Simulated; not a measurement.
The cell is a database entry far from equilibrium at this level of theory, probably a faulty or high-pressure entry; it serves as a test geometry alone. It is an old determination, and later ones may differ.

A run on TiB: DFT, PBE, all-electron LAPW, scalar-relativistic. The input:

```yaml
crystal:
  lattice:
    - [0.0, 2.101, 2.101]
    - [2.101, 0.0, 2.101]
    - [2.101, 2.101, 0.0]
  atoms:
    - { symbol: Ti, position: [0.75, 0.75, 0.75] }
    - { symbol: B, position: [0.0, 0.0, 0.0] }
kpoints:
  mp_grid: { grid: [17, 17, 17] }
scf:
  occupations: { method: fermi_dirac, width: 0.03 }
hamiltonian:
  xc: pbe
  pseudopotentials:
    kind: all_electron
    lapw: { basis_error: 0.001, muffin_tin_radii: { Ti: 1.019, B: 1.019 } }
output:
  forces: true
  stress: true
  eigenvalues: true
```

Q: Can this result be used?

A: No. The program refused the input. The typed spheres overlap: twice 1.019 Å exceeds the shortest distance, 1.820 Å; smaller radii, or none typed, cure it. It says:
```
Error: `kind: all_electron` solves this crystal on LAPW (the input types lapw, or this build lists no dataset of some species for it), and no LAPW basis is found for it: the given muffin-tin radii of B and Ti, or the smallest supported ones, add up to 2.038 Å, and 1.820 Å are free between these atoms; give smaller radii, or leave one out; where each species has a listed dataset, leave lapw and dirac_shells out and run without spin–orbit coupling, or set another kind (and leave the keys of all_electron out)
```
 The same cell converged in the base run, which differs by not having this change: all sphere radii typed as 1.019 A.
